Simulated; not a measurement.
Crystal: Mg3Si.

```xyz
4
Lattice="3.1273 0.0000 0.0000 0.0000 4.9352 0.0000 0.0000 0.0000 5.1963" Properties=species:S:1:pos:R:3 pbc="T T T"
Si    1.5636    0.0000    0.8541
Mg    1.5636    2.4676    4.3721
Mg    0.0000    2.4676    1.6965
Mg    0.0000    0.0000    3.4700
```

The cell comes from a database or a generator and needn't be the stable form of this composition.

Base run:

| Property | Result |
| --- | --- |
| Program | unnamed code |
| Functional | PBE |
| Potentials or basis | all-electron LAPW, scalar-relativistic |
| Cutoff | 117 eV (chosen from the basis error) |
| Basis error allowed | 0.002 eV/atom |
| k mesh | 9 × 6 × 5 |
| Occupations | fermi-dirac, width 0.05 eV |
| Spin | no spin polarisation |

Its results: pressure -0.1 GPa; largest force 0.033 eV/Å.

Problem. The run is repeated on the same cell with these changes: functional from PBE to r2SCAN. What comes out?

Solution. Pressure -0.9 GPa; largest force 0.038 eV/Å.

Wall-clock times with 4 atoms in the input: PBE band structure, 9.5 s; r2SCAN band structure, 13 s. They ran on 2 threads of Intel Xeon Platinum 8488C (Sapphire Rapids). The times give a sense of scale, and aren't a controlled comparison. The hosts were shared, so the times are rough. The program was a development build.
